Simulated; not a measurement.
LaF3 (started from an entry of an open crystallographic database), relaxed with r2SCAN: 3 runs, each a calculation of independent-particle optics. Space group P6_3/mmc (No. 194), hexagonal; conventional cell a = 4.159 Å, c = 7.341 Å, 13.74 Å³ an atom. La is surrounded by 11 F at 2.40–2.71 Å; F is surrounded by 3 La at 2.40 Å; F is surrounded by 4 La at 2.42–2.71 Å and 1 F at 2.50 Å. Calculated for a static, non-magnetic cell.

```yaml
crystal:
  lattice:
    - [4.15867, 0.00000, 0.00000]
    - [-2.07933, 3.60151, 0.00000]
    - [0.00000, 0.00000, 7.34089]
  atoms:
    - { symbol: La, position: [0.33333, 0.66667, 0.25000] }
    - { symbol: La, position: [0.66667, 0.33333, 0.75000] }
    - { symbol: F, position: [0.00000, 0.00000, 0.25000] }
    - { symbol: F, position: [0.00000, 0.00000, 0.75000] }
    - { symbol: F, position: [0.33333, 0.66667, 0.58004] }
    - { symbol: F, position: [0.66667, 0.33333, 0.08004] }
    - { symbol: F, position: [0.33333, 0.66667, 0.91996] }
    - { symbol: F, position: [0.66667, 0.33333, 0.41996] }
```

On meshes this coarse, single peaks can be features of the mesh. No local fields, no excitons; the zone sum runs over the cells of the mesh, and ε∞ includes the bands left out of the spectrum. Up to four peaks are listed, those above 15 % of the tallest and inside the complete range; the four can differ from row to row.

| functional | k mesh | broadening (eV) | scissors (eV) | range (eV) | direct gap on the mesh before scissors (eV) | ε∞ xx | ε∞ yy | ε∞ zz | complete up to (eV) | tallest peaks of mean ε₂ (eV) |
| --- | --- | --- | --- | --- | --- | --- | --- | --- | --- | --- |
| PBE | 6×6×4 | 0.1 | 0.00 | 0–22 | 6.00 | 3.01 | 3.01 | 3.05 | 22.0 | 10.00 10.40 20.80 21.20 |
| r2SCAN | 6×6×4 | 0.1 | 0.00 | 0–22 | 6.84 | 2.79 | 2.79 | 2.82 | 22.0 | 9.85 10.70 11.10 21.75 |

**Question.** Estimate from these rows what the further settings give.
```
functional  k mesh  broadening (eV)    scissors (eV)  range (eV)
       PBE   6×6×4              0.1  3.48 (to HSE06)        0–22
```

**Answer.**
```csv
functional,k mesh,broadening (eV),scissors (eV),range (eV),direct gap on the mesh before scissors (eV),ε∞ xx,ε∞ yy,ε∞ zz,complete up to (eV),tallest peaks of mean ε₂ (eV)
PBE,6×6×4,0.1,3.48 (to HSE06),0–22,6.00,2.58,2.58,2.61,22.0,12.60 13.45 13.85 14.40
```

The fundamental gap is indirect (5.91 eV with PBE on 6×6×4); the table holds the direct one. The two differ by only 0.08 eV.

The runs are scalar-relativistic, without spin-orbit coupling.

Run times: 3 timed runs behind this (inputs of 8 atoms) took 65 s to 1.8 min of wall time each, on 4 threads of Arm Neoverse N1. Launch command: `dft run input.yaml --threads 4 --pin off --max-ram 5529MiB --backend cpu --events-out ev --progress --plain --runs-dir out`. The hosts were shared with other jobs. The program was a development build.
